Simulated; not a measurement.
The system is LaP.

```xyz
2
Lattice="0.0000 3.0125 3.0125 3.0125 0.0000 3.0125 3.0125 3.0125 0.0000" Properties=species:S:1:pos:R:3 pbc="T T T"
La    0.0000    0.0000    0.0000
P     3.0125    3.0125    3.0125
```

Base run:

| Property | Result |
| --- | --- |
| Program | unnamed code |
| Functional | LDA |
| Potentials or basis | all-electron LAPW, relativistic spinors |
| Cutoff | 152 eV |
| Density cutoff | 607 eV |
| Basis error allowed | 0.001 eV/atom |
| k mesh | 6 × 6 × 6 |
| Occupations | fermi-dirac, width 0.05 eV |
| Spin | spin-orbit coupling, no magnetisation |

Its results: pressure -3.2 GPa.

Question: The run is repeated on the same cell with these changes: functional from LDA to PBEsol. What comes out?

Answer: Pressure -1.7 GPa.

PBEsol binds less tightly than LDA, so the same cell stands under more pressure.

Caveats: the k mesh is thin for a metal, which can move the energy by tens of meV per atom.

Not every run made on this cell is shown here.

Time and hardware: of two timed runs behind this (inputs of 2 atoms), the shorter needed 11 s of wall time and the longer 33 s, on 2 threads of Arm Neoverse V1 or Intel Xeon 6975P-C (Granite Rapids). The hosts were shared with other jobs. The program was a development build.
